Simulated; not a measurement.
## CaP2H2O7: field gradients against cell size

Reference cell: a structure deposited in the COD, ions relaxed with PBE at fixed cell.

```xyz
24
Lattice="3.6638 -4.0641 0.0000 3.6638 4.0641 0.0000 -1.9029 0.0000 9.5760" Properties=species:S:1:pos:R:3 pbc="T T T"
Ca    0.0000    0.0000    0.0000
Ca   -0.9515    0.0000    4.7880
H     1.4467    1.6696    3.3362
H     4.9295    1.6696    1.4518
H     3.9780   -1.6696    6.2398
H     0.4952   -1.6696    8.1242
P     4.5112   -0.9253    1.8090
P     1.8650   -0.9253    2.9790
P     0.9135    0.9253    7.7669
P     3.5597    0.9253    6.5970
O     5.3115    0.2008    1.1833
O     1.0646    0.2008    3.6047
O     0.1132   -0.2008    8.3926
O     4.3601   -0.2008    5.9713
O     5.3076   -1.4082    3.1110
O     1.0686   -1.4082    1.6770
O     0.1171    1.4082    6.4650
O     4.3561    1.4082    7.8989
O     4.1395   -2.0931    0.9569
O     2.2366   -2.0931    3.8311
O     1.2852    2.0931    8.6191
O     3.1881    2.0931    5.7449
O     3.1881   -0.1864    2.3940
O     2.2366    0.1864    7.1820
```

Atom numbers follow the list; atoms alike are taken as one site, whose name carries the number of the first.

Computed with an electronic-structure code: DFT, PBE, plane waves and PAW, scalar-relativistic, 420 eV cutoff, Γ-centred 4×4×3 k-points, Fermi–Dirac smearing 0.02 eV.

The cell is scaled uniformly, and the ions relax again at each size. Five of the sites with a gradient are followed.

| V/V₀ | Ca V_zz (η) | H V_zz (η) | P V_zz (η) | O11 V_zz (η) | O15 V_zz (η) |
| --- | --- | --- | --- | --- | --- |
| 0.96 | -3.24 (0.96) | 1.89 (0.13) | -5.29 (0.84) | 8.55 (0.41) | 10.50 (0.94) |
| 0.98 | -3.25 (0.97) | 2.00 (0.13) | -5.38 (0.82) | 8.61 (0.40) | 10.64 (0.96) |
| 0.99 | ? | ? | ? | ? | ? |
| 1.00 | -3.31 (0.96) | 2.09 (0.13) | -5.44 (0.80) | 8.68 (0.39) | 10.75 (0.98) |

(1) Fill in the row for V/V₀ = 0.99 (V_zz in 10²¹ V/m²).

Results:

(1) Ca: -3.27 (0.97), H: 2.04 (0.13), P: -5.40 (0.81), O11: 8.65 (0.39), O15: 10.69 (0.97). Worked for O15: a power law through the other 3 rows, |V_zz| = 10.76 × (V/V₀)^0.58, gives 10.69 at V/V₀ = 0.99, against 10.69 from the run (+0.0 %). Logarithmic slopes d ln|V_zz|/d ln V over the series: Ca 0.5, H 2.5, P 0.7, O11 0.4, O15 0.6. Point charges on a uniformly scaled lattice would give −1; atoms that shift within the cell as it changes, and charge that moves in the bonds, make the difference.

Timing: 4 timed runs behind this (inputs of 24 atoms) took 65 s to 2.1 min of wall time each, on one thread of Intel Xeon 6975P-C (Granite Rapids). Launch command: `dft run input.yaml --threads 1 --pin off --max-ram 3072MiB --backend cpu --events-out ev --progress --plain --runs-dir out`. The hosts were shared, and the program was a development build.
